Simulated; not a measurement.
NaMgF3 (Pm-3m) from a database of computed structures, relaxed with r2SCAN. The symmetry is Pm-3m (No. 221, cubic); conventional cell a = 3.887 Å, 11.74 Å³ an atom. Na has 12 F at 2.75 Å; Mg has 6 F at 1.94 Å; F has 2 Mg at 1.94 Å and 4 Na at 2.75 Å.

The axes x, y and z are those of this cell:
```
Na Mg F
1.0
     3.88688    0.00000    0.00000
     0.00000    3.88688    0.00000
     0.00000    0.00000    3.88688
Na Mg F
1 1 3
Direct
  0.00000 0.00000 0.00000
  0.50000 0.50000 0.50000
  0.50000 0.50000 0.00000
  0.50000 0.00000 0.50000
  0.00000 0.50000 0.50000
```

Unstrained: The PBE gap is indirect, 6.169 eV (R to Γ), below the direct gap of 6.622 eV at Γ. r2SCAN gives an indirect gap of 7.068 eV, from R to Γ; the least direct gap is 7.519 eV at Γ. With HSE06 the valence top lies at R and the conduction bottom at Γ, 8.353 eV higher; the smallest vertical gap, at Γ, is 8.807 eV. Meshes: PBE 6×6×6, r2SCAN 6×6×6, HSE06 4×4×4. Strains are changes of length per length. After each strain the atoms were relaxed again with r2SCAN in this cell and within any symmetry left, so distortions that break it or need a larger cell weren't tested; points keep the names that they have in the unstrained zone. Calculated for a static, non-magnetic cell.

Question: One strain changed the r2SCAN stress by xx -3.10, yy -3.10, zz +0.02 GPa (compression positive) and the gap by -0.147 eV (PBE), -0.151 eV (r2SCAN), -0.156 eV (HSE06). Which kind of strain was it, and roughly how large?

Answer: Epitaxial +1.84 % in the xy plane, free normal strain -0.76 %. The pattern of the stress gives the kind; the size needs the stiffness, so it is an estimate.

Question: One strain changed the r2SCAN stress by xx -1.30, yy -5.32, zz -1.30 GPa (compression positive) and the gap by -0.221 eV (PBE), -0.225 eV (r2SCAN), -0.230 eV (HSE06). Which kind of strain was it, and roughly how large?

Answer: Uniaxial +3.95 % along y, other directions held. The pattern of the stress gives the kind; the size needs the stiffness, so it is an estimate.

Question: Estimate what uniaxial +5.93 % along x, other directions held does to the gap.

Answer: PBE: the gap goes from 6.169 to 5.842 eV (-0.327 eV). r2SCAN: the gap goes from 7.068 to 6.735 eV (-0.333 eV). HSE06: the gap goes from 8.353 to 8.013 eV (-0.340 eV). The r2SCAN energy rises by 17.3 meV an atom.

The meshes of the hybrids are coarse, so their gaps aren't converged to the digits shown.

Wall times with 5 atoms in the input: PBE single point (4 runs), 0.76 to 1.3 s each; r2SCAN single point (4 runs), 1.7 to 3.5 s each; HSE06 single point (4 runs), 12 to 17 s each. They ran on 4 threads of Arm Neoverse V1. Launch command: `dft run input.yaml --threads 4 --pin off --max-ram 4608MiB --backend cpu --events-out ev --progress --plain --runs-dir out`. Each time covers all that its run computed. The hosts were shared, and the program was a development build.
